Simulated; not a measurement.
**CsAu: single point with HSE06**

Crystal: CsAu.

```
Au Cs
1.0
     4.25800    0.00000    0.00000
     0.00000    4.25800    0.00000
     0.00000    0.00000    4.25800
Au Cs
1 1
Direct
  0.00000 0.00000 0.00000
  0.50000 0.50000 0.50000
```

* Program: an electronic-structure code
* Task: single point
* Functional: HSE06
* Potentials or basis: all-electron PAW datasets made for the crystal
* Cutoff: 340 eV (chosen from the basis error)
* k mesh: 4 × 4 × 4
* Occupations: fermi-dirac, width 0.05 eV
* Spin: no spin polarisation

The pressure is 1.1 GPa and the band gap on the k mesh is 1.16 eV, indirect (least direct gap 1.80 eV).

Levels at points of the mesh, in eV from the valence-band top:
| k point | band 17 | band 18 | band 19 | band 20 |
| --- | --- | --- | --- | --- |
| (0.00, 0.00, 0.00) | -3.18 | -3.18 | -3.18 | 4.40 |
| (0.00, 0.00, -0.50) | -3.15 | -3.15 | -1.15 | 1.16 |
| (0.00, -0.50, -0.50) | -3.34 | -2.94 | -1.49 | 3.87 |
| (-0.50, -0.50, -0.50) | -2.93 | -2.93 | 0.00 | 1.80 |

It took 110 s on 1 thread of Intel(R) Xeon(R) 6975P-C (Granite Rapids), with other jobs on the host, peak memory 1.1 GiB.

Caveat: spin-orbit coupling is left out, which moves the levels of the heavy elements. A k mesh can miss the band edges.
